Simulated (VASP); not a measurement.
Input of a VASP 6.6.1 run:

Contents of INCAR:

```
SYSTEM = YCo2
PREC = Accurate
ENCUT = 520
EDIFF = 1E-6
ISMEAR = 0
SIGMA = 0.1
LREAL = .FALSE.
LASPH = .TRUE.
NELM = 150
ALGO = Fast
ISIF = 2
LWAVE = .FALSE.
LCHARG = .FALSE.
ISPIN = 2
MAGMOM = -1 -1 3 3 3 3
LORBIT = 11
LMAXMIX = 4
GGA = PE
NBANDS = 42
```

KPOINTS

```
Automatic mesh
0
G
  4 4 4
  0 0 0
```

File POSCAR:

```
YCo2
1.0
    0.0000000000      3.5865850000      3.5865850000
    3.5865850000      0.0000000000      3.5865850000
    3.5865850000      3.5865850000      0.0000000000
Y Co
2 4
Direct
    0.5000000000      0.5000000000      0.5000000000
    0.7500000000      0.7500000000      0.7500000000
    0.1250000000      0.1250000000      0.6250000000
    0.1250000000      0.6250000000      0.1250000000
    0.1250000000      0.1250000000      0.1250000000
    0.6250000000      0.1250000000      0.1250000000
```

Potentials or basis: VASP PAW PBE potentials, release 64 (Y_sv, Co).

The run is started by

```sh
$ cat potpaw_PBE.64/Y_sv/POTCAR potpaw_PBE.64/Co/POTCAR > POTCAR
$ mpirun -np 1 vasp_std > vasp.out
```

Estimate the pressure.

0.2 GPa.

Estimate the site moments.

Y -0.34; Co +1.14 μB.

What does it give for the net moment?

3.64 μB per cell.

Caveat: the k mesh is coarse (spacing up to 0.38 Å⁻¹), so the values aren't converged.

The PBE single point behind this (6 atoms in its input) took 2.8 min of wall time on one MPI rank of Intel Xeon Platinum 8488C (Sapphire Rapids). The host was shared, so the time is rough.
